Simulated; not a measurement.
AlIr:

```
Ir Al
1.0
     2.99455    0.00000    0.00000
     0.00000    2.99455    0.00000
     0.00000    0.00000    2.99455
Ir Al
1 1
Direct
  0.50000 0.50000 0.50000
  0.00000 0.00000 0.00000
```

The cell comes from a database or a generator and needn't be the stable form of this composition.

Base run:

| Item | Value |
| --- | --- |
| Program | unnamed code |
| Functional | LDA |
| Potentials or basis | all-electron LAPW, scalar-relativistic |
| Cutoff | 247 eV (chosen from the basis error) |
| Basis error allowed | 0.001 eV/atom |
| k mesh | 9 × 9 × 9 |
| Occupations | fermi-dirac, width 0.05 eV |
| Spin | no spin polarisation |

Its results: pressure -6.4 GPa.

Q: After a change of settings the same cell gave: pressure -1.5 GPa. Which change was it?
A. functional from LDA to PBE
B. functional from LDA to PBEsol
C. functional from LDA to PBE; potentials or basis from all-electron LAPW, scalar-relativistic to all-electron LAPW, point nuclei
D. functional from LDA to PBE; potentials or basis from all-electron LAPW, scalar-relativistic to all-electron LAPW, non-relativistic

A: B.

PBEsol binds less tightly than LDA, so the same cell stands under more pressure.

The runs don't all hold the same shells in valence.

Wall-clock times with 2 atoms in the input: PBE single point, 5.4 s; PBE band structure (4 runs), 11 to 13 s each; PBEsol band structure, 17 s; LDA band structure, 18 s. They ran on one thread of various Arm Neoverse and Intel Xeon processors. This isn't a like-for-like benchmark. The hosts were shared, so the times are rough. The program was a development build.
